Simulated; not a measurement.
## SrYSi₄N₇: field gradients at two levels of theory

Cell: a structure deposited in the COD whose atoms were relaxed with PBE, the cell held.

Space group P6_3mc (No. 186); a = 5.9970, c = 9.6590 Å, γ = 120.00°.

| site | Wyckoff | site symmetry | x | y | z |
| --- | --- | --- | --- | --- | --- |
| Sr | 2b | 3m. | 0.3333 | 0.6667 | 0.3650 |
| Y | 2b | 3m. | 0.3333 | 0.6667 | 0.7371 |
| Si5 | 6c | .m. | 0.1735 | 0.3471 | 0.0469 |
| Si11 | 2a | 3m. | 0.0000 | 0.0000 | 0.3124 |
| N13 | 6c | .m. | 0.0226 | 0.5113 | 0.0999 |
| N19 | 2a | 3m. | 0.0000 | 0.0000 | 0.1216 |
| N21 | 6c | .m. | 0.8466 | 0.6931 | 0.3720 |

One atom of each set is listed.

First run. Level of theory: DFT, PBE, plane waves and PAW, scalar-relativistic, 420 eV cutoff, Γ-centred 6×6×3 k-points, Fermi–Dirac smearing 0.02 eV.

| site | V_zz (10²¹ V/m²) | η |
| --- | --- | --- |
| Sr | -0.37 | 0.00 |
| Y | -0.38 | 0.00 |
| Si5 | 5.47 | 0.30 |
| Si11 | 3.75 | 0.00 |
| N13 | 3.26 | 0.21 |
| N19 | -0.86 | 0.00 |
| N21 | 2.48 | 0.20 |

Second run. The same atoms and settings, except that the functional is r2SCAN and the cutoff is 500 eV.

(1) Given the first result, estimate the second.

## Answers

(1) 

| site | V_zz | η | change of V_zz |
| --- | --- | --- | --- |
| Sr | -0.39 | 0.00 | -0.02 |
| Y | -0.34 | 0.00 | +0.04 |
| Si5 | 5.50 | 0.30 | +0.03 |
| Si11 | 3.76 | 0.00 | +0.01 |
| N13 | 3.37 | 0.21 | +0.11 |
| N19 | -0.94 | 0.00 | -0.08 |
| N21 | 2.56 | 0.22 | +0.08 |

The largest change of V_zz is on N13, from 3.26 to 3.37. In per cent, |V_zz| changes by 0 to +1 on Si, +3 to +9 on N (all sites that start above 0.5).

Without spin–orbit coupling (the program notes it for Sr and Y) the gradients can shift by some per cent, and by up to a factor of two, as the program warns.
For the first run: At this cell the PBE pressure is 8 GPa, so with PBE the cell would grow if it were relaxed.
For the second run: At this cell the principal stresses reach 6 GPa in size with r2SCAN, which can matter for small gradients. The largest force is 0.3 eV/Å, so the atoms aren't at the calculated equilibrium and relaxing them would move these values.

Cost: of two timed runs behind this (inputs of 26 atoms), the shorter took 65 s of wall time and the longer 2.3 min, on one thread of Intel Xeon 6975P-C (Granite Rapids). Launch command: `dft run input.yaml --threads 1 --pin off --max-ram 2560MiB --backend cpu --events-out ev --progress --plain --runs-dir out`. The hosts were shared with other jobs. The program was a development build.
